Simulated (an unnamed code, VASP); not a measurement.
Given: the input of a run of the unnamed code on NiO.

input.yaml

```yaml
crystal:
  lattice:
    - [0.0, 2.0859016414, 2.0859016414]
    - [2.0859016414, 0.0, 2.0859016414]
    - [2.0859016414, 2.0859016414, 0.0]
  atoms:
    - { symbol: Ni, position: [0.0, 0.0, 0.0], spin: 1.0 }
    - { symbol: O, position: [0.5, 0.5, 0.5] }
hamiltonian:
  xc: pbe
  pseudopotentials: { kind: paw }
magnetization:
  spin_polarized: true
kpoints:
  mp_grid: { grid: [11, 11, 11] }
scf:
  occupations: { method: gaussian, width: 0.019 }
output:
  forces: true
  stress: true
  eigenvalues: true
```

Potentials or basis: unnamed-code PAW.

The run is started by

```sh
$ dft run input.yaml --threads 2 --pin off --max-ram 5632MiB --backend cpu --events-out ev --progress --plain --runs-dir out
```

Question: Set up the same calculation for VASP 6.6.1. Potentials there: VASP PAW PBE potentials, release 64 (Ni, O).

Answer: As run (the cutoff follows the program's own potentials):

INCAR

```
SYSTEM = NiO
PREC = Accurate
ENCUT = 520
EDIFF = 1E-6
ISMEAR = 0
SIGMA = 0.019000000000000003
LREAL = .False.
LASPH = .True.
NELM = 100
ALGO = Normal
ISIF = 2
LWAVE = .False.
LCHARG = .False.
ISPIN = 2
MAGMOM = 1 0
LORBIT = 11
LMAXMIX = 4
GGA = PE
NBANDS = 19
```

File KPOINTS:

```
regular mesh
0
Gamma
  11 11 11
  0 0 0
```

The input POSCAR:

```
NiO
1.0
    0.0000000000      2.0859016414      2.0859016414
    2.0859016414      0.0000000000      2.0859016414
    2.0859016414      2.0859016414      0.0000000000
Ni O
1 1
Direct
    0.0000000000      0.0000000000      0.0000000000
    0.5000000000      0.5000000000      0.5000000000
```

Potentials or basis: VASP PAW PBE potentials, release 64 (Ni, O).

The run is started by

```sh
$ cat potpaw_PBE.64/Ni/POTCAR potpaw_PBE.64/O/POTCAR > POTCAR
$ mpirun -np 1 vasp_std > vasp.out
```

Both were run:

|  | VASP | unnamed code | unnamed code less VASP |
| --- | --- | --- | --- |
| gap on the k mesh at the Fermi level (eV) | none | none | - |
| pressure (GPa) | 6.1 | 6.3 | +0.23 |
| net moment per atom (μB) | 0.89 | 0.90 | +0.008 |
| size of the moment on the site where the two differ most (μB) | 0.28 | 0.29 | +0.017 |

Site moments also hang on the region over which each program counts them. A gap of «none» marks a metal or a gap that the smearing closes. The functional is the same, so the differences come from potentials, cutoffs and numerics. The two sets of potentials don't hold the same shells in valence.

Caveats: a cell with one magnetic atom can't hold antiferromagnetic order, which such compounds often take; semilocal functionals often make such compounds metallic where correlation or magnetic order opens a gap, which also shifts bond lengths; the pressure holds a Pulay correction of +0.7 GPa for the finite cutoff (unnamed code). With open d or f shells a metallic result of PBE can be an artefact of self-interaction; +U or a hybrid may open a gap.

How long it took:

- unnamed code: 8.6 s of wall time on 2 threads of an Arm Neoverse V1, started by `dft run input.yaml --threads 2 --pin off --max-ram 5632MiB --backend cpu --events-out ev --progress --plain --runs-dir out`.

Each time is that of a single run on a shared host, so it is rough. A time includes anything else that the run computed. The unnamed code was a development build.
